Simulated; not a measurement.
Sb2Ru:

```
Sb Ru
1.0
     5.95140    0.00000    0.00000
     0.00000    6.67430    0.00000
     0.00000    0.00000    3.17900
Sb Ru
4 2
Direct
  0.31880 0.85900 0.50000
  0.68120 0.14100 0.50000
  0.81880 0.64100 0.00000
  0.18120 0.35900 0.00000
  0.50000 0.50000 0.50000
  0.00000 0.00000 0.00000
```

Base run:

```yaml
Program: an electronic-structure code
Functional: PBEsol
Potentials_or_basis: built-in PAW
Cutoff: 420 eV
Density_cutoff: 1680 eV
k_mesh: 5 × 4 × 8
Occupations: fermi-dirac, width 0.05 eV
Spin: spin-orbit coupling, no magnetisation
```

Its results: band gap on the k mesh 0.15 eV, indirect (least direct gap 0.50 eV); pressure -0.2 GPa; largest force 0.167 eV/Å.

Task: The run is repeated on the same cell with these changes: spin from spin-orbit coupling, no magnetisation to no spin polarisation; potential files from those of the base run to others of the same set; hubbard terms from none to Ru d U = 8 eV; hubbard projectors from none to ortho-atomic (the default). What comes out?

Result: Band gap on the k mesh 0.12 eV, indirect (least direct gap 0.31 eV); pressure -0.9 GPa; largest force 0.176 eV/Å.

Several settings changed at once, so the effect can't be laid on one alone.

Caveats: the PAW data sets come from PBE, with cores solved anew for the run's functional, which leaves a small shift of forces and pressure; the k mesh misses the band edges, so the gap on the mesh is wider than the one along the path (some runs); odd divisions of the mesh miss points on the zone boundary, where band edges often lie, so the gap on the mesh can be too wide (some runs); spin-orbit coupling is left out, which moves the levels of the heavy elements (some runs); the U is typed as a test and isn't derived for this compound (some runs); the density of states is complete only up to the lowest level of the last band computed (some runs).

Not every run made on this cell is shown here.

Of two timed runs behind this (inputs of 6 atoms), the shorter took 45 s of wall time and the longer 4.4 min, on 2 threads of Arm Neoverse V2 or Intel Xeon Platinum 8488C (Sapphire Rapids). Of these: PBEsol band structure with spin-orbit coupling, 4.4 min. Launch command: `dft run input.yaml --threads 2 --pin off --max-ram 5632MiB --backend cpu --events-out ev --progress --plain --runs-dir out`. The hosts were shared, and the program was a development build.
